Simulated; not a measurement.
Runs of the program on CdSnAs2. It takes space group I-42d (No. 122, tetragonal). Conventional cell: a = 6.146 Å, b = 6.146 Å, c = 12.042 Å, α = 90.00°, β = 90.00°, γ = 90.00°. Sn (site symmetry -4) has 4 As at 2.63 Å as nearest neighbours. Cd (site symmetry -4) has 4 As at 2.66 Å as nearest neighbours. As (site symmetry 2) has 2 Sn at 2.63 Å and 2 Cd at 2.66 Å as nearest neighbours. The cell is a database's computed one.

```tsv
task	level	cell	points for each segment of the path	gap on the mesh (eV)	pressure (GPa)	relaxed volume (Å³/atom)	largest force (eV/Å)
single point	PBEsol	atoms moved at random, drawn with an rms of 0.05 Å	-	0.11	-0.8	-	0.59
relaxation of cell and atoms	PBEsol	relaxed	-	0.11	0.0	27.95	-
band structure	PBEsol	as given	10	0.12	-0.8	-	0.15
relaxation of cell and atoms	PBE	relaxed	-	0.11	0.0	29.41	-
single point	PBEsol	as given	-	0.12	-0.8	-	0.15
relaxation of cell and atoms	LDA	relaxed	-	(a)	0.0	27.09	-
```

Alike in all rows: potentials or basis built-in PAW; no spin polarisation; k mesh 6 × 6 × 6; cutoff (eV) 420; smearing fermi-dirac 0.05 eV.

Task: Estimate the missing entries.

Result: (a) none.

Caveats: spin-orbit coupling is left out, which moves the levels of the heavy elements (some runs); the PAW data sets come from PBE, with cores solved anew for the run's functional, which leaves a small shift of forces and pressure (some runs); the plane-wave basis is chosen anew once the cell has moved, so the energies of steps on either side of that aren't comparable (some runs); the k mesh misses the band edges, so the gap on the mesh is wider than the one along the path (some runs).

A k mesh can miss the band edges, and the runs leave out spin-orbit coupling on As, Cd, Sn.

Wall-clock times with 8 atoms in the input: PBEsol single point (2 runs), 10 to 28 s each; PBEsol cell relaxation, 40 s; PBEsol band structure, 43 s; PBE cell relaxation, 44 s; LDA cell relaxation, 45 s. They ran on 4 threads of Intel Xeon Platinum 8488C (Sapphire Rapids). Launch command: `dft run input.yaml --threads 4 --pin off --max-ram 11264MiB --backend cpu --events-out ev --progress --plain --runs-dir out`. This isn't a like-for-like benchmark. The hosts were shared, and the program was a development build.
